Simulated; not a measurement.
Runs of the program on Ba. The structure is cubic, space group Fm-3m (No. 225). Conventional cell: a = 6.465 Å, b = 6.465 Å, c = 6.465 Å, α = 90.00°, β = 90.00°, γ = 90.00°. This isn't the form of Ba at room conditions, which is bcc.

```csv
level,pressure (GPa),relaxed volume (Å³/atom)
revPBE,0.0,68.62
PBEsol,0.0,59.62
LDA,0.0,(b)
RPBE,0.0,(a)
BLYP,0.0,67.67
```

Alike in all rows: task relaxation of cell and atoms; potentials or basis all-electron LAPW, scalar-relativistic; no spin polarisation; cell relaxed; k mesh 7 × 7 × 7; smearing fermi-dirac 0.05 eV; basis error allowed 0.001 eV/atom.

Problem. Estimate the missing entries.

Solution. (a) 69.92; (b) 54.12.

Caveats: the volume moved by over 15 % (some runs).

Cost: 5 timed runs behind this took 3.2 to 5.3 s of wall time each (median 4.3 s), on one thread of Arm Neoverse V1. The hosts were shared, so the times are rough. The program was a development build.
